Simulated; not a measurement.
Input file:

```yaml
crystal:
  lattice:
    - [0.0, 2.1642026966, 2.1642026966]
    - [2.1642026966, 0.0, 2.1642026966]
    - [2.1642026966, 2.1642026966, 0.0]
  atoms:
    - { symbol: V, position: [0.5, 0.5, 0.5], spin: 1.49 }
    - { symbol: O, position: [0.0, 0.0, 0.0] }
basis:
  ecutwfc: 420
kpoints:
  mp_grid: { grid: [18, 18, 18] }
hamiltonian:
  xc: pbe
scf:
  occupations: { method: gaussian, width: 0.1 }
output:
  forces: true
  stress: true
  eigenvalues: true
  populations: true
magnetization:
  spin_polarized: true
```

Command:
```bash
dft run input.yaml --threads 1 --pin off --max-ram 2560MiB --backend cpu --events-out ev --progress --plain --runs-dir out
```

The calculation used DFT PBE, scalar-relativistic, plane waves, PAW.

Part of what the program printed, abridged (iterations and final results):

```
SCF iter   1: F=—  HF=-3479.504508 eV  |F-HF|=—  |Δ(HF+E_count)|=         —  Δρ=8.77e-2 (↑8.77e-2 ↓3.75e-2) dr2=1.88e0  dr2_m=2.77e-1  M=1.915 μB ∫|m|=1.915 μB  β_m=0.30  ethr=3.10e-3  ⟨swp⟩=3.7  Hψ=24744  notcnv=0
Mixer restart at iter 1: flushing history
SCF iter   2: F=—  HF=-3479.883792 eV  |F-HF|=—  |Δ(HF+E_count)|=   3.79e-1  Δρ=5.52e-2 (↑5.52e-2 ↓1.94e-2) dr2=5.98e-1  dr2_m=1.28e-1  M=1.921 μB ∫|m|=1.921 μB  β_m=0.51  ethr=3.10e-3  ⟨swp⟩=2.1  Hψ=10911  notcnv=0  defer=272
SCF iter   3: F=—  HF=-3480.193685 eV  |F-HF|=—  |Δ(HF+E_count)|=   3.10e-1  Δρ=1.75e-2 (↑1.75e-2 ↓9.71e-3) dr2=5.86e-2  dr2_m=1.85e-2  M=1.997 μB ∫|m|=1.997 μB  β_m=0.59  ethr=3.10e-3  ⟨swp⟩=2.4  Hψ=10269  notcnv=0  defer=267
SCF iter   4: F=—  HF=-3480.206340 eV  |F-HF|=—  |Δ(HF+E_count)|=   1.27e-2  Δρ=8.48e-3 (↑8.48e-3 ↓6.89e-3) dr2=7.34e-3  dr2_m=8.41e-3  M=2.117 μB ∫|m|=2.117 μB  β_m=0.60  ethr=3.08e-4  ⟨swp⟩=2.6  Hψ=12256  notcnv=0  defer=266
SCF iter   5: F=—  HF=-3480.205948 eV  |F-HF|=—  |Δ(HF+E_count)|=   3.92e-4  Δρ=3.44e-3 (↑3.13e-3 ↓3.44e-3) dr2=6.63e-5  dr2_m=1.94e-3  M=2.158 μB ∫|m|=2.158 μB  β_m=0.80  ethr=3.86e-5  ⟨swp⟩=2.0  Hψ=9677  notcnv=0  defer=266
SCF iter   6: F=—  HF=-3480.207316 eV  |F-HF|=—  |Δ(HF+E_count)|=   1.37e-3  Δρ=2.47e-4 (↑2.47e-4 ↓1.10e-4) dr2=7.14e-6  dr2_m=2.62e-6  M=2.177 μB ∫|m|=2.177 μB  β_m=0.78  ethr=3.49e-7  ⟨swp⟩=2.0  Hψ=9655  notcnv=0  defer=266
SCF iter   7: F=—  HF=-3480.207344 eV  |F-HF|=—  |Δ(HF+E_count)|=   2.82e-5  Δρ=2.06e-4 (↑2.06e-4 ↓7.15e-5) dr2=7.27e-6  dr2_m=2.63e-6  M=2.174 μB ∫|m|=2.174 μB  β_m=0.74  ethr=3.76e-8  ⟨swp⟩=2.7  Hψ=9263  notcnv=0  defer=266
SCF iter   8: F=—  HF=-3480.207345 eV  |F-HF|=—  |Δ(HF+E_count)|=   9.39e-7  Δρ=2.28e-5 (↑2.28e-5 ↓2.27e-5) dr2=8.61e-8  dr2_m=6.79e-8  M=2.174 μB ∫|m|=2.174 μB  β_m=0.87  ethr=3.76e-8  ⟨swp⟩=2.9  Hψ=9468  notcnv=0  defer=266
SCF iter   9: F=—  HF=-3480.207345 eV  |F-HF|=—  |Δ(HF+E_count)|=   1.58e-7  Δρ=1.77e-5 (↑1.77e-5 ↓5.42e-6) dr2=3.71e-8  dr2_m=2.20e-8  M=2.174 μB ∫|m|=2.174 μB  β_m=0.91  ethr=4.53e-10  ⟨swp⟩=2.1  Hψ=9300  notcnv=0  defer=266
SCF iter  10: F=-3480.207345 eV  HF=-3480.207345 eV  |F-HF|=7.98e-10  |Δ(HF+E_count)|=   7.04e-9  Δρ=3.01e-6 (↑3.01e-6 ↓9.28e-7) dr2=1.19e-9  dr2_m=6.51e-10  M=2.174 μB ∫|m|=2.174 μB  ethr=1.95e-10  ⟨swp⟩=3.7  Hψ=19790  notcnv=0
SCF 1 converged in 10 iterations: F = -3480.207345 eV  dr2 = 1.19e-9
SCF converged after 10 iterations
Magnetization: 2.1743 μB (10.5871 up, 8.4129 down)
Absolute magnetization: 2.1742 μB (∫|ρ↑−ρ↓|, with the PAW one-centre terms)
Spin contamination: 0.0047 ħ² per cell (⟨S²⟩ above its minimum at these occupations)
Per-site moments (μB) at R_I (Å): [(1.67921362, 0.89273361), (0.07783800, 0.89273361)]
Free energy (F): -3480.207345 eV
Harris-Foulkes:  -3480.207345 eV  (|F-HF|=7.98e-10)
Internal energy: -3480.194794 eV  (E = F + TS)
E sigma→0 (E₀):  -3480.201069 eV
Entropy (-TS):   -0.012551 eV (-6.276 meV/atom)
Fermi energy:    16.029897 eV
--- Per-component energies (eV) ---
  E_band       = -142.431469
  E_kinetic    = 510.860905
  E_local      = -1186.052926  (includes V_loc(G=0)·N_el)
  E_nonlocal   = 7.821869
  E_hartree    = 510.499340
  E_xc         = -202.924469
  E_vxc        = -257.820373  (∫ρ·V_xc dr)
  E_paw        = -1274.214839  (= ΣΔE_a)
  E_vpaw       = -238.241391  (= ΣTr[D̂ρ^β])
  E_aug_tail   = 0.002763  (compensation charges beyond the density's cutoff)
  E_ewald      = -1846.187436
  E_smearing   = -0.012551  (= −TS)
--- Forces (eV/Å), atoms counted from 1 ---
  atom   1  V      0.00000000     0.00000000     0.00000000
  atom   2  O      0.00000000     0.00000000     0.00000000
--- Stress (GPa, compression-positive) ---
       -6.310384       0.000000       0.000000
        0.000000      -6.310384       0.000000
        0.000000       0.000000      -6.310384
  P = ⅓ Tr σ = -6.3104 GPa (-63.104 kbar)
--- Band table (eV; the first three rows and the last of 390) ---
  k-point 0 ↑: bands = ["-49.5757", "-23.3372", "-23.3372", "-23.3372", "-5.7487", "10.9386", "10.9386", "10.9386", "14.1006", "14.1006", "14.1006", "15.5854", "15.5854", "16.1478", "28.7487"]
  k-point 1 ↑: bands = ["-49.5745", "-23.3467", "-23.3381", "-23.3381", "-5.7159", "10.7217", "10.8426", "10.8426", "14.1500", "14.1525", "14.1525", "15.6997", "15.6997", "16.3409", "28.6978"]
  k-point 2 ↑: bands = ["-49.5711", "-23.3740", "-23.3407", "-23.3407", "-5.6209", "10.1753", "10.5912", "10.5912", "14.2641", "14.2948", "14.2948", "16.0141", "16.0141", "16.8527", "28.4809"]
  k-point 194 ↓: bands = ["-47.5856", "-21.6259", "-21.5971", "-21.5412", "-4.5875", "8.8060", "9.0786", "9.1112", "16.3576", "17.1412", "17.8141", "18.6725", "18.8053", "25.7437", "26.1853"]
--- Löwdin populations: 2 sites ---
  site symbol q [e]    m [muB]
     0      V     12.1100     2.1071
     1      O      6.8025     0.0624
  spilling = 0.004607 (of n_electrons = 19.000000)
```

The calculation finished and met its thresholds.

The run took 11 s on 1 thread of Arm Neoverse V1 (shared host), peak memory 0.39 GiB.

The cell holds one magnetic atom, so it can only be ferromagnetic; an antiferromagnetic order may lie lower.